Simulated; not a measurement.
**LaOF (R-3m) from LDA to hybrids**

All numbers come from a PAW code. The values are computed, non-magnetic, and not measurements.

The cell is a 6-atom cell of LaOF started from a crystallographic database; cell and atoms were relaxed with r2SCAN. It is trigonal, R-3m (No. 166); conventional cell a = 4.050 Å, c = 20.215 Å, 15.95 Å³ an atom. Around La lie 4 O at 2.41–2.42 Å and 4 F at 2.58–2.60 Å; around O lie 4 La at 2.41–2.42 Å; around F lie 4 La at 2.58–2.60 Å.

```cif
data_structure
_symmetry_space_group_name_H-M 'P 1'
_symmetry_Int_Tables_number 1
_cell_length_a 7.1323
_cell_length_b 7.1323
_cell_length_c 7.1323
_cell_angle_alpha 32.985
_cell_angle_beta 32.985
_cell_angle_gamma 32.985
_cell_volume 95.69
loop_
_atom_site_label
_atom_site_type_symbol
_atom_site_fract_x
_atom_site_fract_y
_atom_site_fract_z
_atom_site_occupancy
La1 La 0.25814 0.25814 0.25814 1
La2 La 0.74186 0.74186 0.74186 1
O1 O 0.37724 0.37724 0.37724 1
O2 O 0.62276 0.62276 0.62276 1
F1 F 0.12932 0.12932 0.12932 1
F2 F 0.87068 0.87068 0.87068 1
```

Relaxed lattice by functional, symmetry kept:
```csv
functional,k mesh,a (Å),c (Å),volume (Å³/atom)
PBE,6×6×6,4.066,20.376,16.20
r2SCAN,6×6×6,4.050,20.215,15.95
PBEsol,6×6×6,4.013,20.070,15.55
LDA,6×6×6,3.977,19.830,15.09
```

On this one geometry the levels give:
```json
{"level": "LDA", "k mesh": "8×8×8", "gap (eV)": "4.11", "kind": "direct", "edges": "Γ–S₀ (0.97)", "least direct gap (eV)": "4.11"}
{"level": "PBE+SOC", "k mesh": "8×8×8", "gap (eV)": "4.25", "kind": "direct", "edges": "Γ–S₀ (0.97)", "least direct gap (eV)": "4.25"}
{"level": "r2SCAN", "k mesh": "8×8×8", "gap (eV)": "4.67", "kind": "direct", "edges": "Γ–S₀ (0.97)", "least direct gap (eV)": "4.67"}
{"level": "HSE06", "k mesh": "4×4×4", "gap (eV)": "5.85", "kind": "direct", "edges": "Γ–S₀ (0.97)", "least direct gap (eV)": "5.85"}
{"level": "DDH-PBE0", "k mesh": "4×4×4", "gap (eV)": "6.84", "kind": "direct", "edges": "Γ–S₀ (0.97)", "least direct gap (eV)": "6.84"}
{"level": "PBE0", "k mesh": "4×4×4", "gap (eV)": "6.60", "kind": "direct", "edges": "Γ–S₀ (0.97)", "least direct gap (eV)": "6.60"}
{"level": "r2SCAN0", "k mesh": "4×4×4", "gap (eV)": "6.84", "kind": "direct", "edges": "Γ–S₀ (0.97)", "least direct gap (eV)": "6.84"}
```
Wave cutoffs: 420 eV, 500 eV (r2SCAN, r2SCAN0).
Points off the special ones are mesh points or PBE's searched band edges, reused at the other levels. PBE's own run along the path (4.25 eV) came before the search for the edges and missed one, so it isn't listed.

The HSE06 gap is direct at Γ–S₀ (0.97 of the way from Γ): 5.85 eV.

All these functionals give a gap of the same kind, direct.

On the PBEsol cell (a = 4.013 Å, c = 20.070 Å), with PBEsol: The zone-centre optical frequencies run from 101 to 453 cm⁻¹, none imaginary (the rest of the zone wasn't tested). With the long-range field the highest mode reaches 529 cm⁻¹. The electronic dielectric tensor ε∞ is 3.78 along x and y, 3.47 along z. With the ions relaxed, ε⁰ is 15.0 along x and y, 13.5 along z. Born charges, averaged over directions: La +3.97, O -2.44, F -1.53 e. The program notes that the ground state's band table doesn't vouch for all the bands that the response reads.

Only the levels marked +SOC include spin-orbit coupling.

Run times: 14 timed runs behind this took 4.7 to 73 s of wall time each (median 26 s), on 2 threads of AMD EPYC 7R13 (Zen 3), plus one NVIDIA H100 GPU for 7 of the runs. For example: LDA single point (6 atoms), 4.7 s on 2 threads; r2SCAN single point (6 atoms), 13 s on 2 threads; PBE relaxation (6 atoms), 24 s on 2 threads; PBEsol phonon run, 28 s on one NVIDIA H100 GPU, with 2 threads; HSE06 single point (6 atoms), 55 s on one NVIDIA H100 GPU, with 2 threads; r2SCAN0 single point (6 atoms), 66 s on one NVIDIA H100 GPU, with 2 threads. Each time covers all that its run computed. The hosts were shared with other jobs. The program was a development build.
